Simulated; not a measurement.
# What moves the field gradients of ReH₄NO₄?

Cell of run 1: an entry of the Crystallography Open Database (COD; perhaps a calculated or model structure).

Space group I4_1/a:1 (No. 88); a = 6.0009, c = 12.3989 Å.

| site | Wyckoff | site symmetry | x | y | z |
| --- | --- | --- | --- | --- | --- |
| Re | 4b | -4.. | 0.5000 | 0.0000 | 0.2500 |
| H | 16f | 1 | 0.9550 | 0.3680 | 0.2977 |
| N | 4a | -4.. | 0.0000 | 0.5000 | 0.2500 |
| O | 16f | 1 | 0.7026 | 0.1248 | 0.1705 |

One atom of each set is listed; the run and its k-mesh use a cell of 20 atoms with edges of 7.51, 7.51, 7.51 Å.

Relaxed positions (PBE, cell held):

Re (0.5000, 0.0000, 0.2500)
H (0.9547, 0.3684, 0.2995)
N (0.0000, 0.5000, 0.2500)
O (0.7053, 0.1200, 0.1695)

All runs are DFT with the program (plane waves and PAW, scalar-relativistic unless spin–orbit coupling is named, Γ-centred meshes, Fermi–Dirac smearing where given) in this cell.

Run 1: PBE, atoms as given; 420 eV, 5×5×5 k-points, smearing 0.02 eV.
Run 2: PBE, atoms relaxed; 420 eV, 5×5×5 k-points, smearing 0.02 eV.
Run 3: r2SCAN, at the relaxed atoms; 500 eV, 5×5×5 k-points, smearing 0.02 eV.

```tsv
run	Re V_zz (η)	H V_zz (η)	N V_zz (η)	O V_zz (η)
1	3.17 (0.00)	3.05 (0.01)	-0.21 (0.00)	2.93 (0.23)
```

The results of the other runs, out of order. V_zz in 10²¹ V/m².

| result | Re V_zz (η) | H V_zz (η) | N V_zz (η) | O V_zz (η) |
| --- | --- | --- | --- | --- |
| A | 0.98 (0.00) | 2.73 (0.01) | 0.089 (0.00) | 3.31 (0.14) |
| B | 0.81 (0.00) | 2.81 (0.01) | 0.10 (0.00) | 3.07 (0.16) |

Task: Which result belongs to which run?

Result: A is run 3, B is run 2. Taken one at a time, the positions of the atoms (as given or relaxed) move the tensors on these sites by up to 2.36 (largest principal value of the change, on Re), the functional (r2SCAN with its higher cutoff) by 0.26 (O).

Leaving out spin–orbit coupling shifts gradients on Re by a few per cent, and by more where contributions nearly cancel. The lattice is static: at room temperature ammonium may turn and average the couplings of its hydrogen. In runs 1, 3 the atoms aren't at the calculated equilibrium (largest force 0.44, 0.68 eV/Å).

Timing: 3 timed runs behind this (inputs of 20 atoms) took 21 to 54 s of wall time each, on one thread of Arm Neoverse V2. Launch command: `dft run input.yaml --threads 1 --pin off --max-ram 2560MiB --backend cpu --events-out ev --progress --plain --runs-dir out`. The hosts were shared, and the program was a development build.
